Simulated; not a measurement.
A single-point calculation of InS (started from an entry of an open crystallographic database) with the program, at the level r2SCAN. The cell was relaxed beforehand with r2SCAN.

The input:
```yaml
crystal:
  lattice:
    - [4.6976870713, 0.0, 0.0]
    - [0.0, 10.6714501108, 0.0]
    - [0.0, 0.0, 3.9643781542]
  atoms:
    - { symbol: In, position: [0.1236336003, 0.11937269, 0.0] }
    - { symbol: In, position: [0.8763663997, 0.88062731, 0.0] }
    - { symbol: In, position: [0.6236336003, 0.38062731, 0.5] }
    - { symbol: In, position: [0.3763663997, 0.61937269, 0.5] }
    - { symbol: S, position: [0.9580410959, 0.3444853996, 0.0] }
    - { symbol: S, position: [0.0419589041, 0.6555146004, 0.0] }
    - { symbol: S, position: [0.4580410959, 0.1555146004, 0.5] }
    - { symbol: S, position: [0.5419589041, 0.8444853996, 0.5] }
kpoints:
  mp_grid: { grid: [6, 4, 6] }
  band_path:
    path:
      - [0.0, 0.0, 0.0]
      - [0.5, 0.0, 0.0]
      - [0.5, 0.5, 0.0]
      - [0.0, 0.5, 0.0]
      - [0.0, 0.0, 0.5]
      - [0.5, 0.0, 0.5]
      - [0.5, 0.5, 0.5]
      - [0.0, 0.5, 0.5]
      - [0.346354, 0.0, 0.0]
      - [0.0, 0.276042, 0.0]
      - [0.0, 0.25, 0.0]
    npoints: 1
hamiltonian:
  xc: r2scan
scf:
  occupations: { method: fixed }
  n_extra_bands: 6
output:
  forces: true
  stress: true
  eigenvalues: true
```

Run as `dft run input.yaml --threads 4 --pin off --max-ram 7372MiB --backend cpu --events-out ev --progress --plain --runs-dir out`. Wall time 13 s on 4 threads of Intel(R) Xeon(R) Platinum 8488C (Sapphire Rapids) (shared host), load about 0.4 per core; peak host memory 1.2 GiB.

Main lines of the log:
```
Functional definition: r2SCAN
Crystal: 8 atoms, lattice volume = 198.739 Å³
Basis set: ecut = 500 eV, 5057 PW (Γ)
Bands: 44, of which v1, the nominal top of the filled ones, is band 38 counted from 1 (37 counted from 0)
Symmetry: 8 space group operations
Space group: Pnnm (ITA 58)
k-points: 48 of 144
SCF iter   1: HF=-26076.114912 eV  Δρ=6.96e-3  dr2=6.54e-2
SCF iter   2: HF=-26076.154063 eV  Δρ=3.25e-3  dr2=1.34e-2
SCF iter   3: HF=-26076.155130 eV  Δρ=9.12e-4  dr2=1.19e-3
SCF iter   4: HF=-26076.155419 eV  Δρ=1.27e-4  dr2=3.91e-5
SCF iter   5: HF=-26076.155432 eV  Δρ=3.30e-5  dr2=1.93e-6
SCF iter   6: HF=-26076.155433 eV  Δρ=6.52e-6  dr2=8.00e-8
SCF 1 converged in 6 iterations: F = -26076.155433 eV  dr2 = 8.00e-8
SCF converged after 6 iterations
Free energy (F): -26076.155433 eV
Fermi energy:    6.493445 eV
--- Forces (eV/Å), atoms counted from 1 ---
  atom   1  In    -0.00071      0.00032      0.00000
  atom   2  In      0.00071    -0.00032      0.00000
  atom   3  In    -0.00071    -0.00032      0.00000
  atom   4  In      0.00071      0.00032      0.00000
  atom   5  S       0.00141      0.01004      0.00000
  atom   6  S     -0.00141    -0.01004      0.00000
  atom   7  S       0.00141    -0.01004      0.00000
  atom   8  S     -0.00141      0.01004      0.00000
--- Stress (GPa, compression-positive) ---
        0.025523       0.000000       0.000000
        0.000000      -0.061173       0.000000
        0.000000       0.000000       0.021162
  P = ⅓ Tr σ = -0.0048 GPa (-0.048 kbar)
```

Levels at the listed points, from bands.tsv (eV from the Fermi energy, bands near the gap, counted from 0):
```tsv
# k_distance	band_33	band_34	band_35	band_36	band_37	band_38	band_39	band_40	band_41
# fermi_ev = 6.493445
# [0, 0, 0] at k_distance = 0.000000
# [0.5, 0, 0] at k_distance = 0.668753
# [0.5, 0.5, 0] at k_distance = 0.963145
# [0, 0.5, 0] at k_distance = 1.631898
# [0, 0, 0.5] at k_distance = 2.477270
# [0.5, 0, 0.5] at k_distance = 3.146023
# [0.5, 0.5, 0.5] at k_distance = 3.440415
# [0, 0.5, 0.5] at k_distance = 4.109168
# [0.346354, 0, 0] at k_distance = 5.073146
# [0, 0.276042, 0] at k_distance = 5.564081
# [0, 0.25, 0] at k_distance = 5.579414
# levels_relative_to = fermi_ev
0.000	-1.836	-1.410	-0.990	-0.890	-0.390	1.961	3.104	3.717	4.189
0.669	-1.548	-0.737	-0.737	-0.407	-0.407	2.487	2.487	3.758	3.758
0.963	-1.558	-1.341	-1.341	-0.311	-0.311	2.526	2.526	3.558	3.558
1.632	-1.668	-1.168	-1.168	-0.637	-0.637	2.092	2.092	3.949	3.949
2.477	-1.816	-1.087	-1.087	-1.053	-1.053	2.661	2.661	3.303	3.303
3.146	-2.446	-2.137	-2.137	-1.348	-1.348	2.919	2.919	4.232	4.232
3.440	-2.394	-2.274	-2.274	-0.697	-0.697	2.224	2.224	4.307	4.307
4.109	-1.818	-1.179	-1.179	-0.907	-0.907	2.739	2.739	3.255	3.255
5.073	-1.264	-1.008	-0.976	-0.856	0.004	2.187	3.008	3.509	4.005
5.564	-1.711	-1.312	-1.049	-0.896	-0.330	1.786	2.707	3.806	4.096
5.579	-1.735	-1.327	-1.039	-0.902	-0.322	1.791	2.772	3.793	4.110
```
In order the rows are Γ, X, S, Y, Z, U, R, T, Γ–X (0.69), Y–Γ (0.45), Y–Γ (0.50).

With r2SCAN the valence top lies at Γ–X (0.69 of the way from Γ) and the conduction bottom at Y–Γ (0.45 of the way from Y), 1.78 eV higher; the smallest vertical gap, at Y–Γ (0.50 of the way from Y), is 2.11 eV. Edges are sought over the mesh and the listed points. The mean stress is close to zero (0.00 GPa).

Calculated for a static, non-magnetic cell.

No spin-orbit coupling is included; it can move band edges with weight on the heavy atoms by tenths of an eV.
